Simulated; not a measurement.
Li₃Sb

The computed numbers are results of PBEsol, scalar-relativistic (no spin polarisation) in a plane-wave PAW code at 420 eV, Γ-centred 8×8×8 mesh, 0.05 eV Gaussian smearing. The datasets are the program's generated set soft_2.

```cif
data_structure
_symmetry_space_group_name_H-M 'Fm-3m'
_symmetry_Int_Tables_number 225
_cell_length_a 6.4884
_cell_length_b 6.4884
_cell_length_c 6.4884
_cell_angle_alpha 90.000
_cell_angle_beta 90.000
_cell_angle_gamma 90.000
_cell_volume 273.15
loop_
_atom_site_label
_atom_site_type_symbol
_atom_site_symmetry_multiplicity
_atom_site_Wyckoff_symbol
_atom_site_fract_x
_atom_site_fract_y
_atom_site_fract_z
_atom_site_occupancy
Li1 Li 4 b 0.50000 0.00000 0.00000 1
Li2 Li 8 c 0.25000 0.75000 0.75000 1
Sb1 Sb 4 a 0.00000 0.00000 0.00000 1
```

The chain of runs began from a cell as deposited in COD, expanded in volume.

**Question.** Which orbitals make up the states within about 0.6 eV of each band edge?

**Answer.** Valence edge: Sb 5p 97 %. Conduction edge: Li 2s 87 %. Shares are among the projected shells; the gap is 0.72 eV.

Density of states (tetrahedra, averaged over 0.5 eV; states/eV per cell of 4 atoms; energy in eV from the Fermi level; projections on Löwdin-orthogonalised atomic orbitals, summed over sites):

| E | total | Sb 5p | Li 2s | Sb 5s | Li 1s |
| --- | --- | --- | --- | --- | --- |
| -4.10 | 0.65 | 0.39 | 0.23 | 0.01 | 0.02 |
| -3.60 | 2.26 | 1.48 | 0.63 | 0.07 | 0.04 |
| -3.10 | 1.41 | 1.02 | 0.28 | 0.05 | 0.02 |
| -2.60 | 2.09 | 1.68 | 0.26 | 0.04 | 0.01 |
| -2.10 | 2.06 | 1.72 | 0.16 | 0.03 | 0.01 |
| -1.60 | 1.74 | 1.51 | 0.08 | 0.02 | 0.00 |
| -1.10 | 1.28 | 1.15 | 0.03 | 0.01 | 0.00 |
| -0.60 | 0.51 | 0.48 | 0.01 | 0.00 | 0.00 |
| -0.10 | 0.00 | 0.00 | 0.00 | 0.00 | 0.00 |
| 0.40 | 0.06 | 0.00 | 0.05 | 0.00 | 0.00 |
| 0.90 | 0.36 | 0.02 | 0.27 | 0.02 | 0.00 |
| 1.40 | 0.81 | 0.05 | 0.50 | 0.04 | 0.01 |
| 1.90 | 2.14 | 0.08 | 0.88 | 0.12 | 0.02 |
| 2.40 | 1.69 | 0.09 | 0.49 | 0.16 | 0.01 |
| 2.90 | 2.27 | 0.15 | 0.83 | 0.05 | 0.02 |
| 3.40 | 2.10 | 0.18 | 0.75 | 0.05 | 0.02 |
| 3.90 | 1.66 | 0.15 | 0.43 | 0.04 | 0.01 |

Formal charges Li⁺, Sb³⁻ balance and leave closed shells on every ion, so a band insulator is expected, and the gap is 0.72 eV.

Crossing the gap moves an electron from the anion's filled p shell to the metal's empty orbitals, as in polar semiconductors.

Semilocal functionals underestimate band gaps, commonly by a third or more. No spin–orbit coupling, a notable omission for heavy elements.

The PBEsol single point behind this (4 atoms in its input) needed 5.1 s on 4 threads (processor not recorded). The program was a development build.
